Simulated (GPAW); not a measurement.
TiOs:

```
Os Ti
1.0
     3.08000    0.00000    0.00000
     0.00000    3.08000    0.00000
     0.00000    0.00000    3.08000
Os Ti
1 1
Cartesian
  0.0000 0.0000 0.0000
  1.5400 1.5400 1.5400
```

Base run:

- Program: GPAW 26.7.0
- Functional: PBE
- Potentials or basis: GPAW PAW data sets (gpaw-data 1.2.1)
- Cutoff: 600 eV
- Basis: pw
- k mesh: 9 × 9 × 9
- Occupations: fermi-dirac, width 0.05 eV
- Spin: no spin polarisation
- Hubbard terms: Os d U = 2 eV, Ti d U = 2 eV

Its results: band gap on the k mesh none (metal or under the smearing width); pressure 5.3 GPa.

Q: The run is repeated on the same cell with these changes: hubbard terms from Os d U = 2 eV, Ti d U = 2 eV to Os d U = 3 eV, Ti d U = 3 eV. What comes out?

A: Band gap on the k mesh none (metal or under the smearing width); pressure 6.6 GPa.

Caveats: U without spin polarisation on a metal has little footing; the U is typed as a test and isn't derived for this compound.

Two timed runs behind this (inputs of 2 atoms) needed 1.8 min of wall time each, on one thread of Arm Neoverse V2. The hosts were shared, so the times are rough.
